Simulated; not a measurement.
CuO (Tenorite):

```
Cu O
1.0
     2.34185   -1.71130    0.00000
     2.34185    1.71130    0.00000
    -0.85003    0.00000    5.05787
Cu O
2 2
Direct
  0.50000 0.00000 0.50000
  0.00000 0.50000 0.00000
  0.41840 0.58160 0.75000
  0.58160 0.41840 0.25000
```

```yaml
Program: an electronic-structure code
Task: relaxation of cell and atoms
Functional: r2SCAN
Potentials_or_basis: built-in PAW
Cutoff: "500 eV (not typed: the program's choice for these potentials)"
k_mesh: 10 × 10 × 5
Occupations: fermi-dirac, width 0.05 eV
Spin: no spin polarisation
Hubbard_terms: Cu d U = 2 eV
```

At the start: volume 10.13 Å³/atom.

Task: Where does the relaxation end?

Result: It ends after 16 steps and the volume is 10.79 Å³/atom (+6.4 %); space group P4_2/mmc (No. 131, to 0.05 Å).

Step by step:
| step | energy change (eV) | largest force (eV/Å) | volume (Å³) |
| --- | --- | --- | --- |
| 1 | 0.0000 | 0.2362 | 40.54 |
| 2 | -0.0105 | 0.1991 | 40.80 |
| 3 | -0.0362 | 0.1129 | 41.07 |
| 4 | -0.0470 | 0.0505 | 43.06 |
| 5 | -0.0614 | 0.0365 | 42.97 |
| 6 | -0.0680 | 0.0036 | 42.92 |
| 7 | -0.0683 | 0.0017 | 42.94 |
| 8 | -0.0684 | 0.0004 | 42.95 |
| 9 | -0.0766 | 0.0000 | 42.95 |
| 10 | -0.0781 | 0.0293 | 43.20 |
| 11 | -0.0789 | 0.0224 | 43.19 |
| 12 | -0.0797 | 0.0016 | 43.13 |
| 13 | -0.0797 | 0.0044 | 43.16 |
| 14 | -0.0797 | 0.0014 | 43.13 |
| 15 | -0.0797 | 0.0001 | 43.14 |
| 16 | -0.0801 | 0.0000 | 43.14 |

Final structure:
```yaml
crystal:
  lattice:
    - [2.04914, -2.04440, 0.15876]
    - [2.04914, 2.04440, 0.15876]
    - [-0.40089, 0.00000, 5.11803]
  atoms:
    - { symbol: Cu, position: [0.50000, 0.00000, 0.50000] }
    - { symbol: Cu, position: [0.00000, 0.50000, 0.00000] }
    - { symbol: O, position: [0.49976, 0.50024, 0.75000] }
    - { symbol: O, position: [0.50024, 0.49976, 0.25000] }
```

Caveat: the plane-wave basis is chosen anew once the cell has moved, so the energies of steps on either side of that aren't comparable; the run has no spin polarisation; U without spin polarisation on a metal has little footing; the PAW data sets come from PBE, with cores solved anew for the run's functional, which leaves a small shift of forces and pressure.

Run time: the r2SCAN+U cell relaxation behind this (4 atoms in its input) needed 3.6 min of wall time on 2 threads of Arm Neoverse V2, with a peak memory of 0.7 GiB. The command was `dft run input.yaml --threads 2 --pin off --max-ram 5632MiB --backend cpu --events-out ev --progress --plain --runs-dir out`. The host was shared, so the time is rough. The program was a development build.
